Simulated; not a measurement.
# MnPt3 under changes of volume

One of the cells (14.830 Å³/atom); the others are scaled copies at fixed shape and fractional positions:

```xyz
4
Lattice="3.9000 0.0000 0.0000 0.0000 3.9000 0.0000 0.0000 0.0000 3.9000" Properties=species:S:1:pos:R:3 pbc="T T T"
Pt    1.9500    1.9500    0.0000
Pt    1.9500    0.0000    1.9500
Pt    0.0000    1.9500    1.9500
Mn    0.0000    0.0000    0.0000
```

* Program: an electronic-structure code
* Functional: LDA
* Potentials or basis: built-in PAW
* Cutoff: 420 eV (not typed: the program's choice for these potentials)
* k mesh: 7 × 7 × 7
* Occupations: fermi-dirac, width 0.05 eV
* Spin: collinear spin, ferromagnetic start
* Starting moments: [0.0, 0.0, 0.0, 4.0] μB

| volume (Å³/atom) | energy over the lowest point (meV/atom) | pressure (GPa) | moment (μB per cell) |
| --- | --- | --- | --- |
| 13.940 | 3.80 | 5.0 | 4.10 |
| 14.237 | 0.00 | -0.9 | 4.12 |
| 14.533 | 6.58 | -6.1 | 4.14 |
| 14.830 | ? | ? | ? |
| 15.126 | 46.01 | -14.8 | 4.16 |
| 15.423 | 76.77 | -18.3 | 4.17 |
| 15.720 | 113.67 | -21.4 | 4.18 |

Task: What does the run at 14.830 Å³/atom give?

Result: Energy over the lowest point 22.28 meV/atom; pressure -10.7 GPa; moment 4.15 μB per cell.

Worked out: A Birch-Murnaghan fit of order 3 (a polynomial in V^(-2/3)) to the other rows has its minimum at 14.19 Å³/atom with B0 = V·E''(V) = 274 GPa and B' = 5.3. It gives 22.33 meV/atom at 14.830 Å³/atom, against the run's 22.28, and -dE/dV = -10.8 GPa, against -10.7. A parabola through the other rows of the moment, of slope 0.0433 μB per Å³/atom there, gives 4.15 μB, against the run's 4.15.

Energies are extrapolated to zero smearing.

Caveats: the PAW data sets come from PBE, with cores solved anew for the run's functional, which leaves a small shift of forces and pressure.

Timing: 7 timed runs behind this (LDA single point; inputs of 4 atoms) needed 6.5 to 7.2 s of wall time each (median 6.8 s), on one thread of Intel Xeon at 2.3 GHz. Launch command: `dft run input.yaml --threads 1 --pin off --max-ram 3584MiB --backend cpu --events-out ev --progress --plain --runs-dir out`. The hosts were shared, and the program was a development build.
